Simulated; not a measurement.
The system is Bi2Te2S (Tetradymite).

```
Bi Te S
1.0
     2.16272    1.24864   10.02359
    -2.16272    1.24864   10.02359
     0.00000   -2.49729   10.02359
Bi Te S
2 2 1
Direct
  0.39200 0.39200 0.39200
  0.60800 0.60800 0.60800
  0.78800 0.78800 0.78800
  0.21200 0.21200 0.21200
  0.00000 0.00000 0.00000
```

| Item | Value |
| --- | --- |
| Program | unnamed code |
| Task | relaxation of cell and atoms |
| Functional | LDA |
| Potentials or basis | built-in PAW |
| Cutoff | 420 eV (not typed: the program's choice for these potentials) |
| k mesh | 7 × 7 × 7 |
| Occupations | fermi-dirac, width 0.05 eV |
| Spin | no spin polarisation |

At the start: volume 32.48 Å³/atom.

Task: How do energy, volume and symmetry change on relaxing?

Result: It ends after 6 steps and the volume is 29.69 Å³/atom (-8.6 %); space group R-3m (No. 166, to 0.05 Å).

Step by step:
```tsv
step	energy change (eV)	largest force (eV/Å)	volume (Å³)
1	0.0000	0.8427	162.41
2	-0.1789	0.8704	143.72
3	-0.2907	0.1477	149.33
4	-0.2940	0.0088	148.66
5	-0.2940	0.0017	148.47
6	-0.2917	0.0015	148.47
```

Final structure:
```
Bi Te S
1.0
     2.10644    1.21616    9.65926
    -2.10644    1.21616    9.65926
     0.00000   -2.43231    9.65926
Bi Te S
2 2 1
Direct
  0.39155 0.39155 0.39155
  0.60845 0.60845 0.60845
  0.78615 0.78615 0.78615
  0.21385 0.21385 0.21385
  0.00000 0.00000 0.00000
```

Caveat: the plane-wave basis is chosen anew once the cell has moved, so the energies of steps on either side of that aren't comparable; the PAW data sets come from PBE, with cores solved anew for the run's functional, which leaves a small shift of forces and pressure.

Time and hardware: a run of the LDA cell relaxation behind this (5 atoms in its input) took 67 s of wall time on one thread of Intel Xeon at 2.3 GHz, with a peak memory of 0.56 GiB. The command was `dft run input.yaml --threads 1 --pin off --max-ram 3584MiB --backend cpu --events-out ev --progress --plain --runs-dir out`. The host was shared with other jobs. The program was a development build.
